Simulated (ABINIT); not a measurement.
CrB2:

```
Cr B
1.0
     2.97000    0.00000    0.00000
    -1.48500    2.57210    0.00000
     0.00000    0.00000    3.07000
Cr B
1 2
Direct
  0.00000 0.00000 0.00000
  0.66667 0.33333 0.50000
  0.33333 0.66667 0.50000
```

- Program: ABINIT 10.8.3 (patched build)
- Task: relaxation of cell and atoms
- Functional: PBE
- Dispersion: D2
- Potentials or basis: JTH PAW PBE v2.0
- Cutoff: 626 eV
- k mesh: 6 × 6 × 5
- Occupations: fermi-dirac, width 0.05 eV
- Spin: collinear spin, ferromagnetic start
- Starting moments: [3.0, 0.0, 0.0] μB

At the start: pressure -11.0 GPa; volume 7.82 Å³/atom.

Problem. Where does the relaxation end?

Solution. Over 6 steps the energy falls by 13.4 meV/atom and the volume is 7.48 Å³/atom (-4.4 %); space group P6/mmm (No. 191, to 0.05 Å); moment 1.28 μB per cell.

The path:
| step | energy change (eV) | largest force (eV/Å) | pressure (GPa) | volume (Å³) |
| --- | --- | --- | --- | --- |
| 1 | 0.0000 | 0.0000 | -10.98 | 23.45 |
| 2 | -0.0357 | 0.0000 | -2.58 | 22.67 |
| 3 | -0.0395 | 0.0000 | 0.36 | 22.41 |
| 4 | -0.0399 | 0.0000 | 0.34 | 22.41 |
| 5 | -0.0401 | 0.0000 | 0.03 | 22.43 |
| 6 | -0.0401 | 0.0000 | 0.00 | 22.43 |

Final structure:
```xyz
3
Lattice="2.9421 0.0000 0.0000 -1.4711 2.5479 0.0000 0.0000 0.0000 2.9921" Properties=species:S:1:pos:R:3 pbc="T T T"
Cr    0.0000    0.0000    0.0000
B     1.4711    0.8493    1.4960
B     0.0000    1.6986    1.4960
```

Caveat: the k mesh is coarse (spacing up to 0.41 Å⁻¹), so the values aren't converged; a cell with one magnetic atom can't hold antiferromagnetic order, which such compounds often take; pairwise dispersion overbinds metals, which lowers pressure and volume; the atomic spheres overlap.

A run of the PBE+D2 cell relaxation behind this (3 atoms in its input) took 2.7 min of wall time on one thread of Arm Neoverse V2. Launch command: `abinit run.abi > log 2>&1`. The host was shared with other jobs, which can slow a run.
